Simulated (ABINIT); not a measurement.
Runs of ABINIT 10.8.3 (patched build) on BeSe. Symmetry: F-43m, No. 216, cubic system. The conventional cell has a = 5.070 Å, b = 5.070 Å, c = 5.070 Å, α = 90.00°, β = 90.00°, γ = 90.00°. Se (site symmetry -43m) has 4 Be at 2.20 Å as nearest neighbours. Be (site symmetry -43m) is surrounded by 4 Se at 2.20 Å. 

| task | level | potentials or basis | cutoff (eV) | fine-grid cutoff | gap on the mesh (eV) | pressure (GPa) |
| --- | --- | --- | --- | --- | --- | --- |
| band structure | r2SCAN | JTH PAW PBE v2.0 | 626 | 1224.51 eV | 3.07 | 4.7 |
| band structure | LDA | JTH PAW LDA v2.0 | 517 | 1034.03 eV | 2.46 | 0.6 |
| band structure | PBEsol | JTH PAW PBE v2.0 | 517 | 1034.03 eV | 2.46 | (a) |
| band structure | TB-mBJ | JTH PAW LDA v2.0 | 626 | 1224.51 eV | (b) | - |

Alike in all rows: no spin polarisation; cell as given; k mesh 9 × 9 × 9; smearing fermi-dirac 0.05 eV.

**Question.** Estimate the missing entries.

**Answer.** (a) 3.0; (b) 3.59.

Caveats: the PAW data sets were made with another functional, which shifts forces and pressure a little (some runs); the mesh misses the band edges, which the band path finds closer together (some runs); the constant c of TB-mBJ comes from the pseudo density here, which moves gaps by up to 0.3 eV between sets of potentials (some runs).

A k mesh can miss the band edges, and the runs leave out spin-orbit coupling on Se.

Runs at the PBE level aren't shown here.

Wall time of the runs with 2 atoms in the input: LDA band structure, 26 s; PBEsol band structure, 31 s; r2SCAN band structure, 2.2 min; TB-mBJ band structure, 3.8 min. They ran on one thread of Arm Neoverse V2. Launch command: `abinit run.abi > log 2>&1`. The times give a sense of scale, and aren't a controlled comparison. The hosts were shared with other jobs, which can slow a run.
